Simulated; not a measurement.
# Se: stiffness from a series of strains

```xyz
3
Lattice="4.3662 0.0000 0.0000 -2.1831 3.7812 0.0000 0.0000 0.0000 4.9536" Properties=species:S:1:pos:R:3 pbc="T T T"
Se    0.9841    0.0000    1.6512
Se   -0.4921    0.8523    3.3024
Se    1.6910    2.9289    0.0000
```

Atoms are numbered in the order listed.

The cell is COD entry 9012501, as deposited and not checked against the literature; nothing was relaxed.

The calculation used DFT, PBEsol, all-electron LAPW, scalar-relativistic.

Numerical set-up: a Γ-centred 6×6×5 k mesh, Fermi–Dirac smearing of 0.03 eV, basis error target 1 meV/atom, no spin polarisation.

The strain is applied along the Cartesian axes of the cell as listed (the other components stay zero). Fractional coordinates are held (clamped ions).

σ is the change of stress from the unstrained cell, whose pressure is 0.17 GPa (positive in compression); in σ tension is positive, so slopes are stress–strain coefficients at that pressure.

Only quantities that a quadratic follows smoothly over the whole series are listed; rougher ones are left out.

```csv
εzz,σzz (GPa),σxx (GPa)
-0.0300,-4.07,-1.81
-0.0200,-2.66,-1.16
0.0000,0.00,0.00
0.0100,1.25,0.52
0.0200,2.44,1.01
0.0300,3.59,1.46
```

(1) Fit the series and read off the stiffness at zero strain.

(2) One run, at εzz = -0.0100, is withheld. Predict its row.

Results:

(1) Least-squares fits y = p0 + p1 x + p2 x² to the rows give σzz (GPa): p1 = 128, p2 = -270; σxx (GPa): p1 = 54.4, p2 = -190. So C33 = 128 GPa and C13 = 54 GPa, for these axes.

(2) The fits give -1.30, -0.56; the run gave -1.30, -0.56.

Timing: 7 timed runs behind this (inputs of 3 atoms) took 36 s to 1.7 min of wall time each (median 50 s), on one thread of various Arm Neoverse and Intel Xeon processors. Launch command: `dft run input.yaml --threads 1 --pin off --max-ram 6144MiB --backend cpu --events-out ev --progress --plain --runs-dir out`. The hosts were shared, so the times are rough. The program was a development build.
